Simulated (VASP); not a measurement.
The system is VS.

```
V S
1.0
     3.34000    0.00000    0.00000
    -1.67000    2.89252    0.00000
     0.00000    0.00000    5.78500
V S
2 2
Direct
  0.00000 0.00000 0.00000
  0.00000 0.00000 0.50000
  0.33333 0.66667 0.25000
  0.66667 0.33333 0.75000
```

Base run:

```yaml
Program: VASP 6.6.1
Functional: PBEsol
Potentials_or_basis: VASP PAW PBE potentials, release 64 (V_sv, S)
Cutoff: 520 eV
k_mesh: 7 × 7 × 4
Occupations: gaussian, width 0.05 eV
Spin: collinear spin, typed start
Starting_moments: "[3.0, 3.0, 0.0, 0.0] μB"
Hubbard_terms: V d U = 4.0 eV
```

Its results: band gap on the k mesh none (metal or under the smearing width); pressure 30.5 GPa.

**Question.** The run is repeated on the same cell with these changes: spin from collinear spin, typed start to no spin polarisation; further incar settings from ALGO = Normal; EDIFF = 1e-06; NBANDS = 31 to ALGO = Fast; EDIFF = 1e-06; NBANDS = 27. What comes out?

**Answer.** Band gap on the k mesh none (metal or under the smearing width); pressure -2.3 GPa.

Caveats: the PAW data sets were made with another functional, which shifts forces and pressure a little; the pressure on the cell as given is tens of GPa (some runs); U without spin polarisation on a metal has little footing (some runs).

Run times: of two timed runs behind this (PBEsol+U single point; inputs of 4 atoms), the shorter took 54 s of wall time and the longer 9.5 min, on one MPI rank of Intel Xeon Platinum 8375C (Ice Lake). Launch command: `mpirun -np 1 vasp_std > vasp.out`. The hosts were shared with other jobs.
